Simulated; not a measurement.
# CeNi2B2C (I4/mmm): reference runs

How does CeNi2B2C come out in PBE? The cell is run as given and disturbed.

Program: an electronic-structure code. These are calculated values, not measurements. Logs are shortened: lines on timing, memory, paths and dates and some standing lists are left out, and cuts for length are marked.

### Step 1. The crystal as given

The structure is tetragonal, space group I4/mmm (No. 139). The conventional cell has a = 3.631 Å, b = 3.631 Å, c = 10.186 Å, α = 90.00°, β = 90.00°, γ = 90.00°. Ce (site symmetry 4/mmm) is surrounded by 4 C at 2.57 Å. Ni (site symmetry -4m2) is surrounded by 4 B at 2.10 Å. C (site symmetry 4/mmm) has 2 B at 1.50 Å as nearest neighbours. B (site symmetry 4mm) has 1 C at 1.50 Å as nearest neighbours.

The cell comes from a database or a generator and needn't be the stable form of this composition.

### Step 2. Single point, PBE, collinear spin, ferromagnetic start

input.yaml reads:

```yaml
crystal:
  lattice:
    - [-1.815308, 1.815308, 5.093027]
    - [1.815308, -1.815308, 5.093027]
    - [1.815308, 1.815308, -5.093027]
  atoms:
    - { symbol: Ce, position: [0.0, 0.0, 0.0], spin: 1.0 }
    - { symbol: Ni, position: [0.25, 0.75, 0.5], spin: 1.0 }
    - { symbol: Ni, position: [0.75, 0.25, 0.5], spin: 1.0 }
    - { symbol: C, position: [0.5, 0.5, 0.0] }
    - { symbol: B, position: [0.646969, 0.646969, 0.0] }
    - { symbol: B, position: [0.353031, 0.353031, 0.0] }
hamiltonian:
  xc: pbe
  pseudopotentials: { kind: paw }
magnetization:
  spin_polarized: true
kpoints:
  mp_grid: { grid: [10, 10, 10] }
scf:
  occupations: { method: fermi_dirac, width: 0.05 }
output:
  forces: true
  stress: true
  eigenvalues: true
```

Potentials or basis: built-in PAW.

The run is started by

```sh
$ dft run input.yaml --threads 2 --pin off --max-ram 5120MiB --backend cpu --events-out ev --progress --plain --runs-dir out
```

The program printed:

```text
Warning: RAYON_NUM_THREADS=2 ignored (pool sized by the plan → 2); use --threads N
basis.fft_grid_basis auto: the FFT boxes are laid along the combinations [[1, 0, 1], [0, 1, 1], [0, 0, 1]] of the cell's own vectors, 3.631, 3.631 and 5.703 Å long. The dense box has 25×25×40 points. Along the cell's own vectors, as sized, it would have 40×40×40, 2.56 times as many. Of the 16 symmetry operations that the crystal satisfies within crystal.symmetry.tolerance (time reversal apart; of a slab, those that keep its plane) the dense box along the cell's own vectors carries 16, and the one as laid loses 12 of those. basis.fft_grid_basis: typed keeps the cell's own vectors: state it where this run's energies or levels are differenced outside the engine with another run's, or held beside a run that keeps those vectors.
band count auto-derived: 39 (N_el = 58.0; filled up to band 29; 37 by the electrons, moments and atoms)
Engine: dft, x86_64-unknown-linux-gnu
Pseudopotentials: kind: paw
Pseudopotential: Ce, paw, valence charge 12, recommended cutoff 420 eV (normal), Ce.paw
Pseudopotential: Ni, paw, valence charge 18, recommended cutoff 420 eV (normal), Ni.paw
Pseudopotential: C, paw, valence charge 4, recommended cutoff 420 eV (normal), C.paw
Pseudopotential: B, paw, valence charge 3, recommended cutoff 420 eV (normal), B.paw
Functional definition: PBE
  parameter kappa = 0.804
  parameter beta = 0.06672455060314922
  exchange = pbe_x(kappa = kappa, mu = beta*pi^2/3)
  correlation = pbe_c(beta = beta)
Crystal: 6 atoms, lattice volume = 67.133 Å³
Basis set: ecut = 420 eV, 1317 PW (Γ), FFT grids on a1+a3, a2+a3, a3, exchange–correlation on 50×50×80 points (8 copies of the dense FFT grid, shifted against one another)
Bands: 39, of which v1, the nominal top of the filled ones, is band 29 counted from 1 (28 counted from 0)
Symmetry: 16 space group operations
Space group: I4/mmm (ITA 139), of the structure as read, at distance tolerance 4.1e-5 Å
Magnetic group: BNS 139.531 (UNI 1191), of the structure as read, at distance tolerance 4.1e-5 Å
k-points: 102 of 1000
Non-local potential: Ce, projectors of the file, l = 0: 3, l = 1: 2, l = 2: 2, l = 3: 3
Non-local potential: Ni, projectors of the file, l = 0: 3, l = 1: 2, l = 2: 3, l = 3: 1
Non-local potential: C, projectors of the file, l = 0: 2, l = 1: 2, l = 2: 1
Non-local potential: B, projectors of the file, l = 0: 2, l = 1: 2, l = 2: 1
PAW form: soft (Blöchl's): semilocal exchange-correlation on the pseudo side does not see the compensation charge
PAW one-centre angular grid: Ce, 590 points (default); XC on 64 Gauss nodes
PAW one-centre angular grid: Ni, 590 points (default); XC on 64 Gauss nodes
PAW one-centre angular grid: C, 110 points (default); XC on 64 Gauss nodes
PAW one-centre angular grid: B, 110 points (default); XC on 64 Gauss nodes
Initial density: superposition of atomic densities (chi_scale 0.1, normalization cell, long waves kept (reshape's long-wave potential 0.01 eV rms))
Starting moments: Σ|m| = 3 μB on 3 of 6 sites
Initial wavefunctions: pseudopotential atomic-orbital guess
Functional: x = pbe(κ = 0.804, μ = 0.2195149727645171), c = pbe(β = 0.06672455060314922)
SCF iter   1: F=—  HF=-18824.453941 eV  |F-HF|=—  |Δ(HF+E_count)|=         —  Δρ=1.49e-1 (↑1.49e-1 ↓7.94e-2)  dr2=2.44e1  dr2_m=2.31e0  M=0.712 μB ∫|m|=0.858 μB  β_m=0.30  ethr=3.10e-3  ⟨swp⟩=5.0  Hψ=31087  notcnv=0  defer=6
Mixer restart at iter 1: flushing history
preconditioner: auto → Kerker (q_TF=auto, 2.663 Å⁻¹)  [metal: Δε(μ)=0.001 eV  Ē_g=7.888 eV  σ=0.050 eV  W_gap=0.00  n_scr=24 (ndim 8)  ℏωp=28.7 eV  f_vac=0.001  D(μ)=4.32/eV (n_scr^D=32)]
spin=Collinear: Kerker preconditioning applied to the charge; magnetization (m = ρ↑ − ρ↓) channel mixes plain (no charge-response kernel on spin).
SCF iter   2: F=—  HF=-18819.073614 eV  |F-HF|=—  |Δ(HF+E_count)|=    5.38e0  Δρ=8.02e-2 (↑6.19e-2 ↓8.02e-2)  dr2=6.31e0  dr2_m=1.20e0  M=0.614 μB ∫|m|=0.723 μB  β_m=0.37  ethr=3.10e-3  ⟨swp⟩=4.0  Hψ=19925  notcnv=0  defer=104
SCF iter   3: F=—  HF=-18819.624522 eV  |F-HF|=—  |Δ(HF+E_count)|=   5.51e-1  Δρ=4.78e-2 (↑4.39e-2 ↓4.78e-2)  dr2=2.05e0  dr2_m=6.56e-1  M=0.490 μB ∫|m|=0.588 μB  β_m=0.61  ethr=3.10e-3  ⟨swp⟩=3.8  Hψ=18453  notcnv=0  defer=18
SCF iter   4: F=—  HF=-18820.491139 eV  |F-HF|=—  |Δ(HF+E_count)|=   8.67e-1  Δρ=3.55e-2 (↑9.22e-3 ↓3.55e-2)  dr2=1.23e0  dr2_m=1.23e-1  M=0.158 μB ∫|m|=0.226 μB  β_m=0.81  ethr=3.10e-3  ⟨swp⟩=4.1  Hψ=18168  notcnv=0  defer=14
SCF iter   5: F=—  HF=-18820.671074 eV  |F-HF|=—  |Δ(HF+E_count)|=   1.80e-1  Δρ=5.54e-3 (↑5.18e-3 ↓5.54e-3)  dr2=4.84e-2  dr2_m=3.26e-4  M=0.031 μB ∫|m|=0.046 μB  β_m=0.84  ethr=2.12e-3  ⟨swp⟩=3.2  Hψ=14922  notcnv=0
SCF iter   6: F=—  HF=-18820.712850 eV  |F-HF|=—  |Δ(HF+E_count)|=   4.18e-2  Δρ=5.69e-3 (↑5.69e-3 ↓4.40e-3)  dr2=4.97e-2  dr2_m=3.76e-4  M=0.042 μB ∫|m|=0.050 μB  β_m=0.92  ethr=8.34e-5  ⟨swp⟩=3.0  Hψ=16957  notcnv=0
SCF iter   7: F=—  HF=-18820.723567 eV  |F-HF|=—  |Δ(HF+E_count)|=   1.07e-2  Δρ=1.00e-3 (↑1.00e-3 ↓9.98e-4)  dr2=1.64e-3  dr2_m=3.37e-4  M=0.031 μB ∫|m|=0.035 μB  β_m=0.96  ethr=8.34e-5  ⟨swp⟩=3.0  Hψ=16066  notcnv=0
SCF iter   8: F=—  HF=-18820.724669 eV  |F-HF|=—  |Δ(HF+E_count)|=   1.10e-3  Δρ=3.44e-4 (↑2.65e-4 ↓3.44e-4)  dr2=2.01e-4  dr2_m=9.03e-6  M=0.016 μB ∫|m|=0.017 μB  β_m=0.98  ethr=2.82e-6  ⟨swp⟩=2.0  Hψ=14965  notcnv=0
SCF iter   9: F=—  HF=-18820.724635 eV  |F-HF|=—  |Δ(HF+E_count)|=   3.31e-5  Δρ=2.37e-4 (↑2.26e-4 ↓2.37e-4)  dr2=8.08e-5  dr2_m=4.97e-6  M=0.011 μB ∫|m|=0.013 μB  β_m=0.99  ethr=3.47e-7  ⟨swp⟩=2.0  Hψ=13292  notcnv=0
SCF iter  10: F=—  HF=-18820.726699 eV  |F-HF|=—  |Δ(HF+E_count)|=   2.06e-3  Δρ=1.28e-4 (↑1.28e-4 ↓7.45e-5)  dr2=5.06e-6  dr2_m=5.54e-6  M=0.009 μB ∫|m|=0.010 μB  β_m=0.99  ethr=1.39e-7  ⟨swp⟩=2.0  Hψ=12656  notcnv=0
SCF iter  11: F=—  HF=-18820.726705 eV  |F-HF|=—  |Δ(HF+E_count)|=   6.02e-6  Δρ=9.56e-5 (↑9.56e-5 ↓4.92e-5)  dr2=3.42e-6  dr2_m=2.96e-6  M=0.006 μB ∫|m|=0.007 μB  β_m=1.00  ethr=8.72e-9  ⟨swp⟩=2.1  Hψ=13879  notcnv=0  defer=1
SCF iter  12: F=—  HF=-18820.726705 eV  |F-HF|=—  |Δ(HF+E_count)|=   4.49e-7  Δρ=4.74e-5 (↑2.96e-5 ↓4.74e-5)  dr2=3.62e-6  dr2_m=1.42e-7  M=0.002 μB ∫|m|=0.002 μB  β_m=0.98  ethr=5.90e-9  ⟨swp⟩=2.1  Hψ=12891  notcnv=0
SCF iter  13: F=—  HF=-18820.726706 eV  |F-HF|=—  |Δ(HF+E_count)|=   9.85e-7  Δρ=1.64e-5 (↑6.92e-6 ↓1.64e-5)  dr2=3.18e-7  dr2_m=5.16e-8  M=0.001 μB ∫|m|=0.001 μB  β_m=0.99  ethr=5.90e-9  ⟨swp⟩=2.0  Hψ=12787  notcnv=0
SCF iter  14: F=—  HF=-18820.726706 eV  |F-HF|=—  |Δ(HF+E_count)|=   2.58e-8  Δρ=9.07e-6 (↑9.07e-6 ↓5.78e-6)  dr2=1.08e-7  dr2_m=2.25e-9  M=0.000 μB ∫|m|=0.000 μB  β_m=1.00  ethr=5.48e-10  ⟨swp⟩=2.0  Hψ=12904  notcnv=0
SCF iter  15: F=—  HF=-18820.726706 eV  |F-HF|=—  |Δ(HF+E_count)|=   9.59e-9  Δρ=7.02e-6 (↑7.02e-6 ↓5.79e-6)  dr2=8.69e-8  dr2_m=2.58e-10  M=0.000 μB ∫|m|=0.000 μB  β_m=1.00  ethr=1.86e-10  ⟨swp⟩=2.0  Hψ=9266  notcnv=0
SCF iter  16: F=-18820.726706 eV  HF=-18820.726706 eV  |F-HF|=3.33e-9  |Δ(HF+E_count)|=   4.67e-9  Δρ=1.16e-6 (↑1.16e-6 ↓1.04e-6)  dr2=3.27e-9  dr2_m=3.66e-11  M=0.000 μB ∫|m|=0.000 μB  ethr=1.50e-10  ⟨swp⟩=3.2  Hψ=27639  notcnv=0
SCF 1 converged in 16 iterations: F = -18820.726706 eV  dr2 = 3.27e-9
WARN: the starting moments were not kept: the SCF closed with an absolute magnetisation of 6.2e-5 μB, where they sum to 3 μB in size (3 sites). That is at most 0.1 of that sum. Measured as dr2_m measures the in/out step, that magnetisation stands 2.1e-9 eV from none, at or under the dr2_threshold of 1.0e-7 eV: it is no larger than a step whose dr2_m would equal this threshold. The system may hold no moment; this SCF shows only that its start led to no more than that. To try another start: raise the starting moments (crystal.atoms[].spin, magnetization.per_species, magnetization.initial_magnetization, or on a non-collinear deck that types none of these the spinor_matrix: blocks that start its atoms; where the total moment is fixed, keep their sum and leave initial_magnetization as it is; typed ones take the place of any that the run laid by itself, positive ones on a crystal's lanthanoids without a Hubbard term where scf.initial_density.shell_occupations: [] is typed) or, if the notice of its spin-set hold's release reads "site moments contracting" or "site moments show no strong build", lengthen the hold (scf.mixing.spin_hold: { on: { confirm: 4 } }). Each may lead to a state that holds a moment. A second SCF, from the converged charge density, with the starting moments and any scf.initial_density.shell_occupations laid on it anew, would have followed, and was not run: the deck does not ask for one (magnetization.retry_lost_moments is false, the default). To let it run, set magnetization.retry_lost_moments: true and run the deck again, where that key's refused combinations let it; where memory then withholds it, that run's warning says so.
SCF converged after 16 iterations
Magnetization: 0.0000 μB (29.0000 up, 29.0000 down)
Absolute magnetization: 0.0001 μB (∫|ρ↑−ρ↓|, with the PAW one-centre terms)
Spin contamination: 0.0000 ħ² per cell (⟨S²⟩ above its minimum at these occupations)
Per-site moments (μB) at R_I (Å): [(3.93356082629537e-5, 1.0589836923123062), (-3.3038707993771193e-6, 0.8649476815937012), (-3.303870799264515e-6, 0.8649476815937012), (-3.3952346259867015e-7, 0.6175265952594751), (1.6335061435119158e-7, 0.6175265952594753), (1.6335061425552998e-7, 0.6175265952594751)]
Free energy (F): -18820.726706 eV
Harris-Foulkes:  -18820.726706 eV  (|F-HF|=3.33e-9)
Internal energy: -18820.676274 eV  (E = F + TS)
E sigma→0 (E₀):  -18820.701490 eV
Entropy (-TS):   -0.050433 eV (-8.405 meV/atom)
Fermi energy:    15.448026 eV
--- Per-component energies (eV) ---
  E_band       = -585.301213
  E_kinetic    = 1133.131698
  E_local      = -9674.008134  (includes V_loc(G=0)·N_el)
  E_nonlocal   = 1265.548429
  E_hartree    = 4159.826569
  E_xc         = -511.412470
  E_vxc        = -610.489419  (∫ρ·V_xc dr)
  E_paw        = -8987.995806  (= ΣΔE_a)
  E_vpaw       = -1019.140402  (= ΣTr[D̂ρ^β])
  E_aug_tail   = 0.000982  (compensation charges beyond the density's cutoff)
  E_ewald      = -6205.767541
  E_smearing   = -0.050433  (= −TS)
  E_closure    = 0.000000  (closes the sum)
  Σ components = -18820.726706   (vs F -18820.726706, Δ=0.00e0)
--- Forces (eV/Å), atoms counted from 1 ---
  atom   1  Ce     0.00000000    -0.00000000    -0.00000000
  atom   2  Ni    -0.00000000     0.00000000     0.00000000
  atom   3  Ni    -0.00000000     0.00000000     0.00000000
  atom   4  C     -0.00000000     0.00000000     0.00000000
  atom   5  B     -0.00000000     0.00000000     0.01153987
  atom   6  B     -0.00000000     0.00000000    -0.01153987
  max |Σ_I F_I| component: 2.60e-18 eV/Å
--- Stress (GPa, compression-positive) ---
        0.639762      -0.000000       0.000000
       -0.000000       0.639762      -0.000000
        0.000000       0.000000       0.767076
  P = ⅓ Tr σ = 0.6822 GPa (6.822 kbar)
--- Band table (eV; the first three rows and the last of 204) ---
  k-point 0 ↑: bands = ["-88.0783", "-88.0633", "-48.5400", "-48.5400", "-48.4641", "-48.4641", "-48.3982", "-48.3821", "-18.8692", "-1.8202", "-1.4523", "-1.4523", "2.3213", "6.8624", "7.2138", "10.5987", "11.5051", "11.5051", "12.0888", "13.0845", "13.1020", "13.1020", "13.5797", "13.9124", "13.9124", "14.2521", "14.5061", "14.5061", "14.6895", "14.8600", "15.9327", "16.0457", "16.0843", "16.1583", "16.1583", "16.8511", "16.9572", "16.9572", "19.6290"]
  k-point 1 ↑: bands = ["-88.0776", "-88.0640", "-48.5408", "-48.5321", "-48.4722", "-48.4634", "-48.3974", "-48.3829", "-18.8522", "-1.7872", "-1.6850", "-1.5390", "2.7189", "7.0595", "7.1238", "10.6778", "11.0944", "11.5560", "12.1993", "12.6487", "13.0349", "13.0950", "13.6023", "13.6273", "13.7490", "14.1254", "14.1872", "14.5198", "15.1129", "15.1498", "15.9849", "16.0721", "16.1041", "16.1366", "16.1508", "16.5482", "16.7775", "17.2335", "19.7575"]
  k-point 2 ↑: bands = ["-88.0757", "-88.0659", "-48.5431", "-48.5113", "-48.4935", "-48.4616", "-48.3954", "-48.3849", "-18.8081", "-2.0775", "-1.7583", "-1.7041", "3.3663", "6.9661", "7.5628", "10.4388", "10.9155", "11.6776", "11.7246", "12.3811", "12.7610", "12.9410", "13.4909", "13.5712", "13.6848", "13.8870", "14.0398", "14.4913", "15.3021", "15.5959", "15.9277", "16.0671", "16.0934", "16.1026", "16.1113", "16.2203", "16.5471", "18.3052", "19.8142"]
  k-point 101 ↓: bands = ["-88.0783", "-88.0633", "-48.5400", "-48.5400", "-48.4641", "-48.4641", "-48.3982", "-48.3821", "-18.8672", "-1.9419", "-1.4506", "-1.4506", "2.5331", "5.9025", "9.4960", "9.8710", "11.6234", "11.6234", "12.0924", "12.1731", "12.1731", "12.9889", "13.7378", "13.8486", "14.1997", "14.1997", "14.2544", "14.8600", "15.5562", "15.5562", "15.7087", "15.7712", "16.1037", "16.1414", "16.4902", "16.4902", "18.2027", "18.2027", "18.4845"]
```

It took 25 s on 2 threads of Intel Xeon at 2.60GHz (Ice Lake), shared host; peak memory 0.82 GiB.

What came out:

| Item | Value |
| --- | --- |
| Free energy | -18820.7267 eV |
| Pressure | 0.7 GPa |
| Band gap on the k mesh | none (metal or under the smearing width) |
| Net moment | 0.00 μB per cell |
| Absolute moment | 0.00 μB per cell |

Caveat: the magnetic or orbital state may not be the lowest; spin-orbit coupling is left out, which moves the levels of the heavy elements; without U or exact exchange the f levels are misplaced, which can close gaps and shift moments and volumes; the starting moments weren't kept.

(Continued in part 2 of 2.)
